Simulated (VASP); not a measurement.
## InAs in VASP: tuning ranks NCORE KPAR

Input of the first run (ranks NCORE KPAR ranks=1 NCORE=1 KPAR=1); the others differ in this setting and in those tied to it:

Contents of INCAR:

```
SYSTEM = InAs
  PREC = Accurate
  ENCUT = 400
  EDIFF = 1E-5
  ISMEAR = 0
  SIGMA = 0.05
  LREAL = Auto
  LASPH = .True.
  NELM = 60
  ALGO = Fast
  ISIF = 2
  LWAVE = .False.
  LCHARG = .False.
  GGA = PE
  NCORE = 1
  KPAR = 1
```

KPOINTS

```
Automatic mesh
0
Gamma
  3 3 2
  0 0 0
```

File POSCAR:

```
InAs
1.0
    0.0000000000      5.7546080000      5.7546080000
    5.7546080000      0.0000000000      5.7546080000
    8.6319120000      8.6319120000      0.0000000000
In As
12 12
Direct
    0.2521020000      0.2496200000      0.1681210000
    0.2569200000      0.2454070000      0.4985330000
    0.2538650000      0.2480360000      0.8327770000
    0.2507320000      0.7521180000      0.1662770000
    0.2502380000      0.7472480000      0.4992750000
    0.2477800000      0.7506950000      0.8349510000
    0.7513890000      0.2486530000      0.1648470000
    0.7567160000      0.2485330000      0.5000200000
    0.7516870000      0.2474010000      0.8256430000
    0.7522240000      0.7489090000      0.1659270000
    0.7405970000      0.7574350000      0.5024040000
    0.7480890000      0.7553670000      0.8368550000
   -0.0025200000      0.0033930000     -0.0040480000
   -0.0052640000      0.0017020000      0.3325770000
   -0.0025310000      0.0020190000      0.6650710000
   -0.0014760000      0.4988360000      0.0011080000
    0.0016120000      0.5000610000      0.3353560000
    0.0027330000      0.4946530000      0.6673880000
    0.4972980000      0.0074690000     -0.0019240000
    0.4959790000      0.0023840000      0.3316740000
    0.4980100000     -0.0031300000      0.6689420000
    0.5021900000      0.4953770000     -0.0007660000
    0.4970680000      0.4943360000      0.3379280000
    0.5017540000      0.4966950000      0.6697540000
```

Potentials or basis: VASP PAW PBE potentials, release 64 (In_d, As).

Launch:

```console
$ cat potpaw_PBE.64/In_d/POTCAR potpaw_PBE.64/As/POTCAR > POTCAR
$ mpirun -np 1 vasp_std > vasp.out
```

The cell isn't the ideal one: atoms moved at random, drawn with an rms of 0.05 Å.

The cell comes from a database or a generator and needn't be the stable form of this composition.

Hardware: Intel(R) Xeon(R) 6975P-C (Granite Rapids).

```
                   ranks NCORE KPAR  energy less the last converged row (meV/atom)  SCF cycles  wall time (s)
             ranks=1 NCORE=1 KPAR=1                                           0.00          19            460
             ranks=2 NCORE=1 KPAR=1                                          -0.01          16            210
             ranks=4 NCORE=1 KPAR=1                                           0.00          16            120
             ranks=8 NCORE=1 KPAR=1                                           0.00          18             87
            ranks=16 NCORE=1 KPAR=1                                           0.00          16             48
            ranks=16 NCORE=2 KPAR=1                                           0.00          18             43
            ranks=16 NCORE=4 KPAR=1                                           0.00          16             32
            ranks=16 NCORE=8 KPAR=1                                          -0.01          16             30
           ranks=16 NCORE=16 KPAR=1                                           0.00          19             42
            ranks=16 NCORE=1 KPAR=2                                           0.00          18             47
            ranks=16 NCORE=1 KPAR=4                                           0.00          16             45
            ranks=16 NCORE=1 KPAR=8                                          -0.01          16             56
            ranks=16 NCORE=2 KPAR=2                                           0.00          16             35
    ranks=16 NCORE=1 KPAR=1 again 1                                           0.00          16             47
    ranks=16 NCORE=1 KPAR=1 again 2                                           0.00          16             46
     ranks=16 NCORE=1 KPAR=1 NSIM=1                                           0.00          16             45
     ranks=16 NCORE=1 KPAR=1 NSIM=8                                           0.00          16             49
    ranks=16 NCORE=1 KPAR=1 NSIM=16                                           0.00          15             48
ranks=16 NCORE=1 KPAR=1 LREAL=False                                           0.27          16             48
ranks=16 NCORE=1 KPAR=1 ALGO=Normal                                           0.00          13             40
```

Fastest here: ranks=16 NCORE=8 KPAR=1 (30 s), level within noise with ranks=16 NCORE=4 KPAR=1, ranks=16 NCORE=2 KPAR=2; slowest of those that converged: ranks=1 NCORE=1 KPAR=1 (460 s). These are single runs, one after another on one machine, so differences under about a fifth mean little.
